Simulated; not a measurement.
Crystal: BaAs2Ru2.

```
Ba Ru As
1.0
    -2.08560    2.08560    6.21246
     2.08560   -2.08560    6.21246
     2.08560    2.08560   -6.21246
Ba Ru As
1 2 2
Direct
  0.00000 0.00000 0.00000
  0.25000 0.75000 0.50000
  0.75000 0.25000 0.50000
  0.34863 0.34863 0.00000
  0.65137 0.65137 0.00000
```

The cell is a database's computed one.

* Program: an electronic-structure code
* Task: relaxation of cell and atoms
* Functional: BLYP
* Potentials or basis: built-in PAW
* Cutoff: 420 eV (not typed: the program's choice for these potentials)
* k mesh: 9 × 9 × 9
* Occupations: fermi-dirac, width 0.05 eV
* Spin: no spin polarisation

At the start: volume 21.62 Å³/atom.

Problem. How do energy, volume and symmetry change on relaxing?

Solution. It ends after 6 steps and the volume is 23.13 Å³/atom (+7.0 %); space group I4/mmm (No. 139, to 0.05 Å).

Step by step:
| step | energy change (eV) | largest force (eV/Å) | volume (Å³) |
| --- | --- | --- | --- |
| 1 | 0.0000 | 0.7880 | 108.09 |
| 2 | -0.1499 | 0.1541 | 118.29 |
| 3 | -0.1668 | 0.0013 | 115.85 |
| 4 | -0.1671 | 0.0004 | 115.61 |
| 5 | -0.1671 | 0.0002 | 115.66 |
| 6 | -0.1684 | 0.0004 | 115.66 |

Final structure:
```
Ba Ru As
1.0
    -2.13398    2.13398    6.34944
     2.13398   -2.13398    6.34944
     2.13398    2.13398   -6.34944
Ba Ru As
1 2 2
Direct
  0.00000 0.00000 0.00000
  0.25000 0.75000 0.50000
  0.75000 0.25000 0.50000
  0.34864 0.34864 0.00000
  0.65136 0.65136 0.00000
```

Caveat: the plane-wave basis is chosen anew once the cell has moved, so the energies of steps on either side of that aren't comparable; the PAW data sets come from PBE, with cores solved anew for the run's functional, which leaves a small shift of forces and pressure.

Timing: the BLYP cell relaxation behind this (5 atoms in its input) needed 16 s on 2 threads of AMD EPYC 9R45 (Zen 5), with a peak memory of 0.68 GiB. The command was `dft run input.yaml --threads 2 --pin off --max-ram 5632MiB --backend cpu --events-out ev --progress --plain --runs-dir out`. The host was shared, and the program was a development build.
